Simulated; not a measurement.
A crystal relaxed with r2SCAN+rVV10 in a plane-wave code has space group R3:H (No. 146) and a = 6.016 Å, c = 19.484 Å.

| atom | site | x | y | z |
| --- | --- | --- | --- | --- |
| Sn | 3a | 0.3333 | 0.6667 | 0.3330 |
| Xx | 3a | 0.0000 | 0.0000 | 0.2767 |
| Xx | 3a | 0.3333 | 0.6667 | 0.0573 |
| S | 9b | 0.0062 | 0.3274 | 0.2485 |
| S | 9b | 0.6536 | 0.9962 | 0.0849 |

r2SCAN gives an indirect gap of 1.58 eV, from k = (0.135, 0.464, -0.203) to Γ; the least direct gap is 1.74 eV at k = (0.135, 0.464, -0.203). The HSE06 gap is indirect, 2.16 eV (k = (0.135, 0.464, -0.203) to Γ), below the direct gap of 2.37 eV at k = (0.135, 0.464, -0.203). PBE0 gives an indirect gap of 2.85 eV, from k = (0.135, 0.464, -0.203) to Γ; the least direct gap is 3.06 eV at k = (0.135, 0.464, -0.203). Meshes: r2SCAN 6×6×6, HSE06 4×4×4, PBE0 4×4×4. r2SCAN's ε∞ is 7.0 along x and y, 4.7 along z.

**Question.** Which element is Xx?
A. P
B. Sb
C. As
D. N

**Answer.** A. Xx is P: SnP2S6 (R3) from a database of computed structures. Around Sn lie 6 S at 2.59 Å; around P lie 3 S at 2.03 Å and 1 P at 2.22 Å; around S lie 1 P at 2.03 Å and 1 Sn at 2.59 Å.

Calculated for a static, non-magnetic cell.

No spin-orbit coupling is included; it can move band edges with weight on the heavy atoms by tenths of an eV.

Where an edge lies off the special points, it is a point of the mesh or the k point where a search put PBE's edge or least direct gap, reused for the other functionals, whose own edges may lie a little apart.

Coordinates of k points refer to the reciprocal vectors of the primitive cell of the runs.

Run times: 8 timed runs behind this (inputs of 9 atoms) took 4.2 s to 2.1 min of wall time each (median 41 s), on 8 threads of Intel Xeon Platinum 8488C (Sapphire Rapids). For example: PBE band structure, 7 s; r2SCAN single point, 8.2 s; r2SCAN+rVV10 relaxation, 69 s; PBE0 single point, 2 min; HSE06 single point, 2.1 min. This isn't a like-for-like benchmark. The hosts were shared, so the times are rough. The program was a development build.
